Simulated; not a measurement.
The calculation used an electronic-structure code, DFT PBE, scalar-relativistic, plane waves, PAW. Settings: cutoff 420 eV, Γ-centred meshes spaced at most about 0.3 Å⁻¹, and about 0.25 Å⁻¹ or finer for metals (2π included), Gaussian smearing. No spin polarisation.

Each guess is relaxed in cell and atoms at zero pressure, on a coarse mesh first where it starts far from rest and then on a converged one. The steps can't lower the symmetry of the start, but it can rise. Energies are static (0 K, no zero-point motion).

This guess for RhPb isn't its lowest structure:

```cif
data_structure
_symmetry_space_group_name_H-M 'P-6m2'
_symmetry_Int_Tables_number 187
_cell_length_a 3.1209
_cell_length_b 3.1209
_cell_length_c 5.2249
_cell_angle_alpha 90.000
_cell_angle_beta 90.000
_cell_angle_gamma 120.000
_cell_volume 44.07
loop_
_atom_site_label
_atom_site_type_symbol
_atom_site_symmetry_multiplicity
_atom_site_Wyckoff_symbol
_atom_site_fract_x
_atom_site_fract_y
_atom_site_fract_z
_atom_site_occupancy
Rh1 Rh 1 a 0.00000 0.00000 0.00000 1
Pb1 Pb 1 d 0.33333 0.66667 0.50000 1
```

Problem. Where does the relaxation end?

Solution. P-6m2 at 22.0 Å³/atom → P-6m2 (tungsten carbide type) at 20.2 Å³/atom. Conventional cell: a = 3.410 Å, c = 4.019 Å. Rh has 6 Pb at 2.81 Å; Pb is surrounded by 6 Rh at 2.81 Å.

```xyz
2
Lattice="3.4102 0.0000 0.0000 -1.7051 2.9533 0.0000 0.0000 0.0000 4.0187" Properties=species:S:1:pos:R:3 pbc="T T T"
Rh    0.0000    0.0000    0.0000
Pb    0.0000    1.9689    2.0094
```

Problem. Compare it with the lowest RhPb structure at this level.

Solution. It lies 199 meV/atom above the lowest of the 4 forms computed, a structure that the Crystallography Open Database (COD) lists, of the CoSn type. Space group P6/mmm (No. 191), hexagonal, a = 5.753 Å, c = 4.515 Å. Around Rh lie 6 Pb at 2.80–2.88 Å and 4 Rh at 2.88 Å; Pb on a site of symmetry -6m2 is surrounded by 6 Rh at 2.80 Å and 3 Pb at 3.32 Å; Pb on a site of symmetry 6/mmm has 6 Rh at 2.88 Å. That form has 21.6 Å³/atom and no gap on its mesh, nor has the guess's end. Counting all near atoms (those within 1.25 times the shortest distance at each site; a plus sign parts nearer from farther groups; a slash parts the counts of unlike sites), the guess's end has Rh 6+6, Pb 6+6 and the lowest form has Rh 10, Pb 6/6+3.

Spin–orbit coupling, which can matter for Pb, is left out. Some structure types and database cells were kept out of the candidates from the start, so a known form may be missing.
